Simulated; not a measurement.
**Co3Si (P6_3/mmc), random displacements**

Theory: DFT PBEsol, scalar-relativistic, plane waves, PAW. Cutoff 420 eV, Γ-centred 12×12×10 k-points, Gaussian smearing of 0.15 eV. No spin polarisation. A magnetic state may lie lower. Energies are free energies at this smearing, counted from the undisturbed cell; pressure is positive in compression.

The undisturbed cell (relaxed at this level; it needn't be the usual structure):

```
Co Si
1.0
     4.88913    0.00000    0.00000
    -2.44457    4.23411    0.00000
     0.00000    0.00000    3.90407
Co Si
6 2
Direct
  0.16642 0.33284 0.75000
  0.66716 0.83358 0.75000
  0.16642 0.83358 0.75000
  0.83358 0.66716 0.25000
  0.33284 0.16642 0.25000
  0.83358 0.16642 0.25000
  0.66667 0.33333 0.75000
  0.33333 0.66667 0.25000
```

The atoms are displaced (Å, in the unstrained cell):

```tsv
atom	ux	uy	uz
Co1	0.117	-0.061	-0.003
Co2	-0.258	-0.113	-0.293
Co3	0.157	0.057	0.218
Co4	-0.071	-0.050	-0.155
Co5	-0.199	-0.067	0.195
Co6	0.142	-0.176	0.310
Si7	-0.216	0.026	-0.254
Si8	0.329	0.385	-0.018
```

The cell is not strained.

What are the energy change, the stress and the forces?

ΔE = 934.9 meV/atom; stress (xx, yy, zz, yz, xz, xy; compression positive) (44.24, 37.02, 57.27, 1.05, 2.00, 11.54) GPa.
```tsv
atom	Fx (eV/Å)	Fy	Fz
Co1	-3.25	0.96	3.99
Co2	5.46	-1.11	11.63
Co3	-2.78	-1.38	-0.87
Co4	2.44	-2.27	-0.47
Co5	2.35	-0.72	-3.89
Co6	0.84	9.62	-4.95
Si7	3.41	1.42	2.77
Si8	-8.48	-6.52	-8.21
```

Cost: 1 run of about 2 core-minutes, on AMD EPYC 9R45 (Zen 5) (shared hosts).